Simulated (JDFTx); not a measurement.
# BaBrF (P4/nmm) in JDFTx: settings compared

The runs below take BaBrF through band structure, with PBEsol, LDA.

All numbers are computed with JDFTx 1.7.0 (patched build); they aren't measurements. Logs are shortened: lines on timing, memory, paths and dates and some standing lists are left out, and cuts for length are marked. The log counts tension as positive stress, the text compression.

**1. Starting point**

It takes space group P4/nmm (No. 129, tetragonal). Conventional cell: a = 4.508 Å, b = 4.508 Å, c = 7.441 Å, α = 90.00°, β = 90.00°, γ = 90.00°. Around Ba (site symmetry 4mm) lie 4 F at 2.67 Å. Br (site symmetry 4mm) has 5 Ba at 3.40 to 3.41 Å and 4 F at 3.45 Å and 4 Br at 3.89 Å as nearest neighbours. F (site symmetry -4m2) has 4 Ba at 2.67 Å as nearest neighbours.

**2. Band structure, PBEsol**

File bands.in:

```
lattice Tetragonal 8.5188853698 14.0614520933
coords-type Lattice
ion Ba     0.0000000000     0.5000000000     0.8089000000 1
ion Ba     0.5000000000     0.0000000000     0.1911000000 1
ion Br     0.0000000000     0.5000000000     0.3503000000 1
ion Br     0.5000000000     0.0000000000     0.6497000000 1
ion F      0.5000000000     0.5000000000     0.0000000000 1
ion F      0.0000000000     0.0000000000     0.0000000000 1

ion-species pseudo/Ba.upf
ion-species pseudo/Br.upf
ion-species pseudo/F.upf
elec-cutoff 42 336
elec-ex-corr gga-PBEsol
elec-smearing Fermi 0.0018374661
elec-n-bands 32
electronic-minimize nIterations 30 energyDiffThreshold 1e-06
davidson-band-ratio 1.3
forces-output-coords Cartesian
include path.kpoints
symmetries none
fix-electron-density run.$VAR

dump-name bands.$VAR
dump End Ecomponents EigStats BandEigs Kpoints Forces
```

File path.kpoints:

```
kpoint +0.0000000000 +0.0000000000 +0.0000000000 0.020000000000
kpoint +0.0000000000 +0.1000000000 +0.0000000000 0.020000000000
kpoint +0.0000000000 +0.2000000000 +0.0000000000 0.020000000000
kpoint +0.0000000000 +0.3000000000 +0.0000000000 0.020000000000
kpoint +0.0000000000 +0.4000000000 +0.0000000000 0.020000000000
kpoint +0.0000000000 +0.5000000000 +0.0000000000 0.020000000000
kpoint +0.1000000000 +0.5000000000 +0.0000000000 0.020000000000
kpoint +0.2000000000 +0.5000000000 +0.0000000000 0.020000000000
kpoint +0.3000000000 +0.5000000000 +0.0000000000 0.020000000000
kpoint +0.4000000000 +0.5000000000 +0.0000000000 0.020000000000
kpoint +0.5000000000 +0.5000000000 +0.0000000000 0.020000000000
kpoint +0.4375000000 +0.4375000000 +0.0000000000 0.020000000000
kpoint +0.3750000000 +0.3750000000 +0.0000000000 0.020000000000
kpoint +0.3125000000 +0.3125000000 +0.0000000000 0.020000000000
kpoint +0.2500000000 +0.2500000000 +0.0000000000 0.020000000000
kpoint +0.1875000000 +0.1875000000 +0.0000000000 0.020000000000
kpoint +0.1250000000 +0.1250000000 +0.0000000000 0.020000000000
kpoint +0.0625000000 +0.0625000000 +0.0000000000 0.020000000000
kpoint +0.0000000000 +0.0000000000 +0.0000000000 0.020000000000
kpoint +0.0000000000 +0.0000000000 +0.1666666667 0.020000000000
kpoint +0.0000000000 +0.0000000000 +0.3333333333 0.020000000000
kpoint +0.0000000000 +0.0000000000 +0.5000000000 0.020000000000
kpoint +0.0000000000 +0.1000000000 +0.5000000000 0.020000000000
kpoint +0.0000000000 +0.2000000000 +0.5000000000 0.020000000000
kpoint +0.0000000000 +0.3000000000 +0.5000000000 0.020000000000
kpoint +0.0000000000 +0.4000000000 +0.5000000000 0.020000000000
kpoint +0.0000000000 +0.5000000000 +0.5000000000 0.020000000000
kpoint +0.0833333333 +0.5000000000 +0.5000000000 0.020000000000
kpoint +0.1666666667 +0.5000000000 +0.5000000000 0.020000000000
kpoint +0.2500000000 +0.5000000000 +0.5000000000 0.020000000000
kpoint +0.3333333333 +0.5000000000 +0.5000000000 0.020000000000
kpoint +0.4166666667 +0.5000000000 +0.5000000000 0.020000000000
kpoint +0.5000000000 +0.5000000000 +0.5000000000 0.020000000000
kpoint +0.4444444444 +0.4444444444 +0.5000000000 0.020000000000
kpoint +0.3888888889 +0.3888888889 +0.5000000000 0.020000000000
kpoint +0.3333333333 +0.3333333333 +0.5000000000 0.020000000000
kpoint +0.2777777778 +0.2777777778 +0.5000000000 0.020000000000
kpoint +0.2222222222 +0.2222222222 +0.5000000000 0.020000000000
kpoint +0.1666666667 +0.1666666667 +0.5000000000 0.020000000000
kpoint +0.1111111111 +0.1111111111 +0.5000000000 0.020000000000
kpoint +0.0555555556 +0.0555555556 +0.5000000000 0.020000000000
kpoint +0.0000000000 +0.0000000000 +0.5000000000 0.020000000000
kpoint +0.0000000000 +0.5000000000 +0.0000000000 0.020000000000
kpoint +0.0000000000 +0.5000000000 +0.1666666667 0.020000000000
kpoint +0.0000000000 +0.5000000000 +0.3333333333 0.020000000000
kpoint +0.0000000000 +0.5000000000 +0.5000000000 0.020000000000
kpoint +0.5000000000 +0.5000000000 +0.0000000000 0.020000000000
kpoint +0.5000000000 +0.5000000000 +0.1666666667 0.020000000000
kpoint +0.5000000000 +0.5000000000 +0.3333333333 0.020000000000
kpoint +0.5000000000 +0.5000000000 +0.5000000000 0.020000000000
```

Potentials or basis: PseudoDojo-SR-PBEsol-0.4.1-standard with smoothed tails.

Run with:

```sh
jdftx -c 2 -i bands.in -o bands.out
```

Log:

```text
*************** JDFTx 1.7.0 (patched build) ***************

Input parsed successfully to the following command list (including defaults):
[... the input with its defaults ...]

---------- Initializing the Grid ----------
R =
[      8.51889            0            0  ]
[            0      8.51889            0  ]
[            0            0      14.0615  ]
unit cell volume = 1020.46
G =
[    0.73756          0          0  ]
[          0    0.73756          0  ]
[          0          0   0.446838  ]
Minimum fftbox size, Smin = [  72  72  120  ]
Chosen fftbox size, S = [  72  72  120  ]

---------- Initializing tighter grid for wavefunction operations ----------
R =
[      8.51889            0            0  ]
[            0      8.51889            0  ]
[            0            0      14.0615  ]
unit cell volume = 1020.46
G =
[    0.73756          0          0  ]
[          0    0.73756          0  ]
[          0          0   0.446838  ]
Minimum fftbox size, Smin = [  52  52  84  ]
Chosen fftbox size, S = [  54  54  84  ]

---------- Exchange Correlation functional ----------
Initalized PBEsol GGA exchange.
Initalized PBEsol GGA correlation.

---------- Setting up pseudopotentials ----------
Width of ionic core gaussian charges (only for fluid interactions / plotting) set to 0

Reading pseudopotential file 'pseudo/Ba.upf':
  'Ba' pseudopotential, 'PBESOL' functional
  Generated using ONCVPSP code by D. R. Hamann
  10 valence electrons, 3 orbitals, 6 projectors, 1001 radial grid points, with lMax = 2
    5S    l: 0   occupation:  2.0   eigenvalue: -1.238581
    5P    l: 1   occupation:  6.0   eigenvalue: -0.688736
    6S    l: 0   occupation:  2.0   eigenvalue: -0.119319
  Core radius for overlap checks: 2.08 bohrs.

Reading pseudopotential file 'pseudo/Br.upf':
  'Br' pseudopotential, 'PBESOL' functional
  Generated using ONCVPSP code by D. R. Hamann
  7 valence electrons, 2 orbitals, 6 projectors, 1001 radial grid points, with lMax = 2
    4S    l: 0   occupation:  2.0   eigenvalue: -0.739906
    4P    l: 1   occupation:  5.0   eigenvalue: -0.288675
  Core radius for overlap checks: 1.88 bohrs.

Reading pseudopotential file 'pseudo/F.upf':
  'F' pseudopotential, 'PBESOL' functional
  Generated using ONCVPSP code by D. R. Hamann
  7 valence electrons, 2 orbitals, 5 projectors, 832 radial grid points, with lMax = 2
    2S    l: 0   occupation:  2.0   eigenvalue: -1.092210
    2P    l: 1   occupation:  5.0   eigenvalue: -0.406148
  Core radius for overlap checks: 1.56 bohrs.

Initialized 3 species with 6 total atoms.

Folded 50 k-points by 1x1x1 to 50 k-points.

---------- Setting up k-points, bands, fillings ----------
No reducable k-points.
Computing the number of bands and number of electrons
Calculating initial fillings.
nElectrons:  48.000000   nBands: 32   nStates: 50

----- Setting up reduced wavefunction bases (one per k-point) -----
average nbasis = 13262.900 , ideal nbasis = 13266.723

---------- Setting up ewald sum ----------
Optimum gaussian width for ewald sums = 2.979546 bohr.
Real space sum over 1089 unit cells with max indices [  5  5  4  ]
Reciprocal space sum over 3211 terms with max indices [  6  6  9  ]

---------- Allocating electronic variables ----------
Reading n from file 'run.n' ... done
Initializing wave functions:  linear combination of atomic orbitals
Note: number of bands (32) exceeds available atomic orbitals (26)

----------- Band structure minimization -------------
Minimization will be done independently for each quantum number.

---- Minimization of quantum number:     0  [ +0.0000000 +0.0000000 +0.0000000 ]  0.040000000 ----
BandDavidson: Iter:   0  Eband: +0.107196844066013
BandDavidson: Iter:   1  Eband: +0.037612647193001  dEband: -6.958420e-02
BandDavidson: Iter:   2  Eband: +0.019303336671737  dEband: -1.830931e-02
BandDavidson: Iter:   3  Eband: +0.015333365125011  dEband: -3.969972e-03
[... 763 lines of inner loops ...]
BandDavidson: Iter:  10  Eband: +0.023610423516827  dEband: -2.049381e-06
BandDavidson: Iter:  11  Eband: +0.023609622920249  dEband: -8.005966e-07
BandDavidson: Converged (dEband<1.000000e-06)
	FillingsUpdate:  mu: +0.300000000  nElectrons: 48.000000

Dumping 'bands.eigStats' ...
	eMin: -0.746334 at state 0 ( [ +0.000000 +0.000000 +0.000000 ] spin 0 )
	HOMO: +0.177801 at state 0 ( [ +0.000000 +0.000000 +0.000000 ] spin 0 )
	mu  : +0.300000
	LUMO: +0.351809 at state 18 ( [ +0.000000 +0.000000 +0.000000 ] spin 0 )
	eMax: +0.481510 at state 32 ( [ +0.500000 +0.500000 +0.500000 ] spin 0 )
	HOMO-LUMO gap: +0.174008
	Optical gap  : +0.174008 at state 18 ( [ +0.000000 +0.000000 +0.000000 ] spin 0 )
Done!
[note: mu, HOMO and LUMO in a band run belong to the points of the path alone and aren't those of the crystal]
```

Run time: 1.7 min. Hardware: 2 threads of Intel Xeon 6975P-C (Granite Rapids), shared host; peak memory 0.43 GiB.

Results:

```
Band gap along the path : 4.74 eV, direct
```

Levels at the corners of the path, in eV from the valence-band top:
```csv
point,band 22,band 23,band 24,band 25,band 26,band 27
Γ,-0.05,0.00,0.00,4.74,5.19,5.98
X,-0.69,-0.33,-0.33,5.77,5.77,6.27
M,-0.68,-0.33,-0.33,6.16,6.16,6.73
Γ,-0.05,0.00,0.00,4.74,5.19,5.98
Z,-0.59,-0.06,-0.06,5.34,5.50,6.19
R,-0.65,-0.30,-0.30,6.02,6.02,7.04
A,-0.63,-0.32,-0.32,6.82,6.82,7.03
Z,-0.59,-0.06,-0.06,5.34,5.50,6.19
X,-0.69,-0.33,-0.33,5.77,5.77,6.27
R,-0.65,-0.30,-0.30,6.02,6.02,7.04
M,-0.68,-0.33,-0.33,6.16,6.16,6.73
A,-0.63,-0.32,-0.32,6.82,6.82,7.03
```

Caveat: the k mesh is coarse (spacing up to 0.70 Å⁻¹), so the values aren't converged; this release of the barium file is off; spin-orbit coupling is left out, which moves the levels of the heavy elements.

**3. Band structure, LDA**

File bands.in:

```
include BaBrF.lattice
coords-type Lattice
include BaBrF.ionpos

ion-species pseudo/Ba.upf
ion-species pseudo/Br.upf
ion-species pseudo/F.upf
elec-cutoff 42 336
elec-ex-corr lda-PW
elec-smearing Fermi 0.0018374661
elec-n-bands 32
electronic-minimize nIterations 30 energyDiffThreshold 1e-06
davidson-band-ratio 1.3
forces-output-coords Cartesian
include path.kpoints
symmetries none
fix-electron-density run.$VAR

dump-name bands.$VAR
dump End Ecomponents EigStats BandEigs Kpoints Forces
```

File BaBrF.lattice:

```
lattice \
    8.5188853698     0.0000000000     0.0000000000 \
    0.0000000000     8.5188853698     0.0000000000 \
    0.0000000000     0.0000000000    14.0614520933
```

File BaBrF.ionpos:

```
ion Ba     0.0000000000     0.5000000000     0.8089000000 1
ion Ba     0.5000000000     0.0000000000     0.1911000000 1
ion Br     0.0000000000     0.5000000000     0.3503000000 1
ion Br     0.5000000000     0.0000000000     0.6497000000 1
ion F      0.5000000000     0.5000000000     0.0000000000 1
ion F      0.0000000000     0.0000000000     0.0000000000 1
```

path.kpoints is that of step 2.

Potentials or basis: PseudoDojo-SR-LDA-0.4.1-standard with smoothed tails.

Run with:

```sh
jdftx -c 2 -i bands.in -o bands.out
```

Wall time 2.7 min (2 threads of Arm Neoverse V1, shared host); peak memory 0.47 GiB.

The run converged. Its results:

```
Band gap along the path : 4.63 eV, direct
```

Levels at the corners of the path, in eV from the valence-band top:
| point | band 22 | band 23 | band 24 | band 25 | band 26 | band 27 |
| --- | --- | --- | --- | --- | --- | --- |
| Γ | -0.06 | 0.00 | 0.00 | 4.63 | 5.00 | 5.87 |
| X | -0.69 | -0.34 | -0.34 | 5.67 | 5.67 | 6.16 |
| M | -0.69 | -0.33 | -0.33 | 6.04 | 6.04 | 6.63 |
| Γ | -0.06 | 0.00 | 0.00 | 4.63 | 5.00 | 5.87 |
| Z | -0.61 | -0.06 | -0.06 | 5.24 | 5.40 | 6.03 |
| R | -0.66 | -0.31 | -0.31 | 5.92 | 5.92 | 6.95 |
| A | -0.64 | -0.33 | -0.33 | 6.72 | 6.72 | 6.93 |
| Z | -0.61 | -0.06 | -0.06 | 5.24 | 5.40 | 6.03 |
| X | -0.69 | -0.34 | -0.34 | 5.67 | 5.67 | 6.16 |
| R | -0.66 | -0.31 | -0.31 | 5.92 | 5.92 | 6.95 |
| M | -0.69 | -0.33 | -0.33 | 6.04 | 6.04 | 6.63 |
| A | -0.64 | -0.33 | -0.33 | 6.72 | 6.72 | 6.93 |

Caveat: the k mesh is coarse (spacing up to 0.70 Å⁻¹), so the values aren't converged; this release of the barium file is off; spin-orbit coupling is left out, which moves the levels of the heavy elements.
